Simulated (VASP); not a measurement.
# TiO₂, relaxation with set parts of the cell free: which settings are enough?

TiO₂, sheet, 3 atoms in the cell. PBE, constrained relaxation; PAW potentials O, Ti_sv (PBE set). VASP 6.6.1.

Wanted: in-plane lengths a, b within 0.2 %.

The series start from Vacuum (Å): 12; Cutoff ENCUT (eV): 550; k mesh: 7 × 7 × 1; EDIFFG: -0.01. Each series keeps the choices made before it, and each single choice may use up half of a tolerance. Times cover all steps of a run.

## Vacuum (Å)

| Vacuum (Å) | In-plane lengths a, b, largest deviation against the largest value |
|---|---|
| 8 | 0.0093 % |
| 12 | 0.01 % |
| 16 | 0.0093 % |
| 20 (reference) | 0 % |

## Cutoff ENCUT (eV)

| Cutoff ENCUT (eV) | In-plane lengths a, b, largest deviation against the largest value | Time (s) |
|---|---|---|
| 350 | 3.2 % | 99 |
| 400 | 1.2 % | 87 |
| 450 | 0.29 % | 96 |
| 500 | 0.031 % | 89 |
| 550 | 0.064 % | 90 |
| 600 | 0.03 % | 98 |
| 700 (reference) | 0 % | 195 |

## k mesh

| k mesh | In-plane lengths a, b, largest deviation against the largest value | Time (s) |
|---|---|---|
| 4 × 4 × 1 | 0.084 % | 64 |
| 5 × 5 × 1 | 0.034 % | 74 |
| 7 × 7 × 1 | 0.002 % | 89 |
| 9 × 9 × 1 | 0.00067 % | 147 |
| 12 × 12 × 1 (reference) | 0 % | 230 |

## EDIFFG

| EDIFFG | In-plane lengths a, b, largest deviation against the largest value | Time (s) |
|---|---|---|
| -0.05 | 0.081 % | 43 |
| -0.02 | 0.081 % | 42 |
| -0.01 | 0.016 % | 64 |
| -0.005 (reference) | 0 % | 52 |

## Question

The rows run from the loosest to the tightest. For each series: choose the loosest value from which every tighter one stays within half of the tolerance.

## Answer

- Vacuum (Å): 8
- Cutoff ENCUT (eV): 500
- k mesh: 4 × 4 × 1
- EDIFFG: -0.05

- EDIFFG: the chosen run and the next tighter one took the same steps, so the threshold itself isn't tested here.

## All choices together

| Input | In-plane lengths a, b, largest deviation against the largest value | Time (s) |
|---|---|---|
| cell relaxed without constraints, so the vacuum is free to shrink (naive) | no result | 1232 |
| chosen settings | 0.2 % | 43 |
| reference settings throughout | 0 % | 1248 |

The tolerance is met.

Values of the reference run: In-plane lengths a, b: 2.991, 2.991 Å.

## The input

INCAR.step1:
```
  PREC = Accurate
  ENCUT = 500
  EDIFF = 1E-7
  ISMEAR = 0
  SIGMA = 0.05
  LREAL = F
  LASPH = T
  NELM = 100
  ALGO = Normal
  LWAVE = F
  LCHARG = F
  IBRION = 2
  NSW = 50
  ISIF = 3
  EDIFFG = -0.05
  POTIM = 0.5
  LATTICE_CONSTRAINTS = .TRUE. .TRUE. .FALSE.
  ISYM = 0
  KPAR = 2
```

INCAR.step3:
```
  PREC = Accurate
  ENCUT = 500
  EDIFF = 1E-7
  ISMEAR = 0
  SIGMA = 0.05
  LREAL = F
  LASPH = T
  NELM = 100
  ALGO = Normal
  LWAVE = F
  LCHARG = F
  NSW = 0
  ISIF = 2
  ISYM = 0
  KPAR = 2
```

KPOINTS:
```
Automatic mesh
0
Gamma
  4 4 1
  0 0 0
```

POSCAR.step1:
```
TiO2
1.0
    3.0545550000      0.0000000000      0.0000000000
    1.5272780000      2.6453230000      0.0000000000
    0.0000000000      0.0000000000      9.9325970000
O Ti
2 1
Direct
    0.0062740000      0.0004650000      0.5973036400
    0.6598530000      0.6678780000      0.4027324700
    0.3338720000      0.3316570000      0.4999638900
```

POSCAR.step3:
```
TiO2
1.0
    2.9950017922      0.0024996418      0.0000000000
    1.4996660709      2.5951433511      0.0000000000
    0.0000000000      0.0000000000      9.9325970000
O Ti
2 1
Direct
    0.9997363860      0.0008626987      0.5970496947
    0.6662690945      0.6675903137      0.4029358007
    0.3339935196      0.3315469876      0.5000145046
```

Commands (each step's output is kept before the next begins):
```
cat potpaw_PBE.64/O/POTCAR potpaw_PBE.64/Ti_sv/POTCAR > POTCAR
cp INCAR.step1 INCAR
cp POSCAR.step1 POSCAR
mpirun -np 4 vasp_std > vasp.out
cp CONTCAR POSCAR
mpirun -np 4 vasp_std > vasp.out
# POSCAR: the CONTCAR of the step before
cp INCAR.step3 INCAR
cp POSCAR.step3 POSCAR
mpirun -np 4 vasp_std > vasp.out
```

The chosen input took VASP 6.6.1 43 s on 4 cores (Intel Xeon Platinum 8259CL @ 2.50GHz (Skylake/Cascade Lake)), a shared host.
